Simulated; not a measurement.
Input and command of a calculation (plane waves; scalar-relativistic PAW potentials unless the input names others):

```yaml
crystal:
  lattice:
    - [-1.4969530629, 1.4969530629, 3.2924780371]
    - [1.4969530629, -1.4969530629, 3.2924780371]
    - [1.4969530629, 1.4969530629, -3.2924780371]
  atoms:
    - { symbol: Sn, position: [0.0, 0.0, 0.0] }
basis:
  ecutwfc: 420
kpoints:
  mp_grid: { grid: [24, 24, 24] }
hamiltonian:
  xc: pbe
scf:
  max_iter: 100
output:
  forces: true
  eigenvalues: true
  stress: true
```

```bash
dft run input.yaml --threads 1 --pin off --max-ram 2560MiB --backend cpu --events-out ev --progress --plain --runs-dir out
```

Q: Will this input run?

A: The program refuses it, because of no occupation method (scf.occupations: {"method": "gaussian", "width": 0.15} → not typed). With the sound run's settings it is accepted.

Abridged log:
```
Error: YAML parse error: `scf.occupations.method` is required: fixed only where the cell keeps a band gap throughout the run, explicit beside scf.occupations.values (under evaluate: without them), else a smearing such as fermi_dirac (scf.occupations.width is optional; its entry in the input reference gives the default)
```